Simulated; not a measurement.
InRh: frozen-core PAW against all-electron methods

```xyz
2
Lattice="3.1321 0.0000 0.0000 0.0000 3.1321 0.0000 0.0000 0.0000 3.1960" Properties=species:S:1:pos:R:3 pbc="T T T"
In    1.5660    1.5660    1.5980
Rh    0.0000    0.0000    0.0000
```

Atoms are numbered in the order listed.

The conventional cell has a = 3.132 Å, b = 3.132 Å, c = 3.196 Å, α = 90.00°, β = 90.00°, γ = 90.00°. Around In (atom 1) lie 8 Rh at 2.73 Å and 4 In at 3.13 Å. Around Rh (atom 2) lie 8 In at 2.73 Å and 4 Rh at 3.13 Å.

The geometry is COD entry 1539275, unchecked; take it as a test cell. The listed cell was then made from it by scaling, straining or moving an atom.

No spin–orbit coupling, which matters for the heavy atoms here.

All numbers are computed: DFT, PBEsol, PAW with the program's default frozen-core files, scalar-relativistic; DFT, PBEsol, all-electron PAW with datasets made for the crystal, scalar-relativistic; DFT, PBEsol, all-electron LAPW, scalar-relativistic.

For PAW: a Γ-centred 10×10×10 k mesh, Fermi–Dirac smearing of 0.03 eV, cutoff 420 eV, no spin polarisation; the PAW files were made with PBE, and the program remakes their frozen cores for this functional. The crystal-made all-electron datasets (AE datasets) take a cutoff of 280 eV at this cell. LAPW targets a basis error of 1 meV/atom. The runs share mesh, smearing and spin set-up. Plane-wave (PAW) pressures include the program's estimate of the Pulay term.

Stress and pressure are positive in compression.

The change that made this cell: equal xx and yy strain of -2 %.

Spin–orbit coupling is left out, which moves gradients at and beside heavy atoms by some per cent and at worst by a factor of two.

In a metal, gradients converge slowly with the k mesh: the values move by tens of per cent from one mesh to another, at times in sign, so only the comparison on one mesh counts.

```csv
quantity,PAW,AE datasets,LAPW
pressure (GPa),6.44,6.45,6.45
stress xx (GPa),5.89,5.90,5.90
stress zz (GPa),7.54,7.56,7.56
field gradient Vzz at In1 (10²¹ V/m²),-0.87,-0.89,–
```

Cost: 3 timed runs behind this (inputs of 2 atoms) took 7.2 to 41 s of wall time each, on one thread of Arm Neoverse V1. Launch command: `dft run input.yaml --threads 1 --pin off --max-ram 3072MiB --backend cpu --events-out ev --progress --plain --runs-dir out`. The hosts were shared with other jobs. The program was a development build.
